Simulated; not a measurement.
# SnIr (P6_3/mmc): scan of one input key

Aim: a scan of one input key, for SnIr (P6_3/mmc), run from a script.

Computed with the Python package of the program. Level of theory: DFT LDA, plane waves, PAW.

## 1. Starting point

The structure is hexagonal, space group P6_3/mmc (No. 194). Conventional cell: a = 3.980 Å, b = 3.980 Å, c = 5.556 Å, α = 90.00°, β = 90.00°, γ = 120.00°. Sn (site symmetry -6m2) has 6 Ir at 2.69 Å as nearest neighbours. Ir (site symmetry -3m) is surrounded by 6 Sn at 2.69 Å and 2 Ir at 2.78 Å.

The script holds or builds the structure itself.

## 2. The script

snir_edit.py reads:

```python
'''Editing single keys of the input for SnIr.'''

import dft
from tabulate import tabulate


def main() -> None:
    snir = (
        dft.Lattice.from_parameters(3.98, 3.98, 5.556, alpha=90.0, beta=90.0, gamma=120.0)
        .atom('Sn', [1 / 3, 2 / 3, 0.25])
        .atom('Sn', [2 / 3, 1 / 3, 0.75])
        .atom('Ir', [0.0, 0.0, 0.0])
        .atom('Ir', [0.0, 0.0, 0.5])
    )

    setup = (
        snir.calculation()
        .functional('lda')
        .basis(420)
        .accuracy('low')
        .kpoints(7, 7, 4, shift=0.5)
        .occupations('fermi_dirac')
        .eigensolver('davidson')
        .band_table()
    )
    typed = setup.input()
    rows = []
    for value in [2, 6, 12]:
        edited = typed.set(dft.key.scf.n_extra_bands, value)
        rep = dft.Session.from_dict(edited).plan().execute().report
        rows.append((value, rep['free_energy_ev'], rep['n_iterations'], len(rep['eigenvalues_ev'][0]) if 'eigenvalues_ev' in rep else 0))
    print(tabulate(rows, headers=['extra bands', 'F eV', 'iterations', 'bands listed'], floatfmt='.4f', tablefmt='github'))


if __name__ == '__main__':
    main()
```

## 3. The input behind the calls

The package turns the script's settings into the engine's input (first run):

```yaml
crystal:
  lattice:
    a: 3.98
    b: 3.98
    c: 5.556
    alpha: 90.0
    beta: 90.0
    gamma: 120.0
  atoms:
    - { symbol: Sn, position: [0.3333333333333333, 0.6666666666666666, 0.25] }
    - { symbol: Sn, position: [0.6666666666666666, 0.3333333333333333, 0.75] }
    - { symbol: Ir, position: [0.0, 0.0, 0.0] }
    - { symbol: Ir, position: [0.0, 0.0, 0.5] }
accuracy: low
basis:
  ecutwfc: 420.0
kpoints:
  mp_grid:
    grid: [7, 7, 4]
    shift: [0.5, 0.5, 0.5]
hamiltonian:
  xc: lda
scf:
  occupations:
    method: fermi_dirac
  eigensolver:
    kind: davidson
  n_extra_bands: 2
output:
  eigenvalues: true
```

## 4. Running it

Command:

```sh
python snir_edit.py
```

What it wrote:

```text
DeckWarning: crystal.symmetry: narrowed to the stabiliser of the k-point mesh — unitary ops 24 → 8; excluded 16 operations that carry a point of the 7×7×4 mesh (shift [0.5, 0.5, 0.5]) off the mesh (the run samples exactly the mesh kpoints.mp_grid names, as under crystal.symmetry.detect: false, and its converged state has the mesh's symmetry, not the crystal's; ε∞, the Born charges and the force constants of a linear response (`dielectric:` by the response, `phonons.method: dfpt`) are averaged over those of the crystal's operations that the state keeps within a tolerance, where `mesh_tensors`, `unaveraged_element` or `gamma_mean_max_change_ev_ang2` stands beside them; a row that [...]
|   extra bands |        F eV |   iterations |   bands listed |
|---------------|-------------|--------------|----------------|
|             2 | -35086.7374 |            7 |             33 |
|             6 | -35086.7374 |            6 |             37 |
|            12 | -35086.7374 |            6 |             43 |
```

(Warnings from the package without file and line, shortened, repeats left out.)

Wall time 21 s (1 thread of Arm Neoverse V1, shared host); peak memory 0.39 GiB.

## 5. Inputs of later runs

The engine's inputs for the other runs:

Run 2, against run 1:

```diff
@@ -28 +28 @@
-  n_extra_bands: 2
+  n_extra_bands: 6
```

Run 3, against run 1:

```diff
@@ -28 +28 @@
-  n_extra_bands: 2
+  n_extra_bands: 12
```

## 6. The engine's runs

One row for each of the 3 runs:

```csv
run,scf.n_extra_bands,energy from run 3 (meV/atom),SCF cycles,CPU time (s)
1,2,0.00,7,6.3
2,6,0.00,6,6
3,12,0.00,6,7.3
```

Energies are free energies F = E - TS of the smeared occupations. 

## 7. What came out

| quantity | value |
| --- | --- |
| runs compared | 3 |
| last run but one, from the last | -0.00 meV/atom |
| within 5 meV/atom of the last run from | 2 |

In words: From scf.n_extra_bands 2 on, the energy stays within 1 meV/atom of the last run. Spin is left out of this run. The mesh is modest for a metal, so energies can be off by several to tens of meV an atom and pressures by half a GPa or more; differences at equal mesh fare better. Spin-orbit coupling, which matters for elements this heavy, is left out.
